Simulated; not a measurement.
Crystal: AlAs.

```
As Al
1.0
     0.00000    2.83040    2.83040
     2.83040    0.00000    2.83040
     2.83040    2.83040    0.00000
As Al
1 1
Direct
  0.75000 0.75000 0.75000
  0.00000 0.00000 0.00000
```

Base run:

```yaml
Program: an electronic-structure code
Functional: PBEsol
Potentials_or_basis: all-electron LAPW, relativistic spinors
Cutoff: 258 eV (chosen from the basis error)
Basis_error_allowed: 0.001 eV/atom
k_mesh: 6 × 6 × 6
Occupations: fermi-dirac, width 0.05 eV
Spin: spin-orbit coupling, no magnetisation
```

Its results: band gap on the k mesh 1.23 eV, indirect (least direct gap 1.86 eV); pressure 0.5 GPa.

**Question.** The run is repeated on the same cell with these changes: potentials or basis from all-electron LAPW, relativistic spinors to all-electron LAPW, scalar-relativistic; spin from spin-orbit coupling, no magnetisation to no spin polarisation. What comes out?

**Answer.** Band gap on the k mesh 1.33 eV, indirect (least direct gap 1.96 eV); pressure 0.5 GPa.

Spin-orbit coupling splits the band edges, which narrows the gap.

Wall-clock times with 2 atoms in the input: PBEsol band structure, 12 s; PBEsol band structure with spin-orbit coupling, 61 s. They ran on one thread of Arm Neoverse V1. Each time covers all that its run computed. The hosts were shared, and the program was a development build.
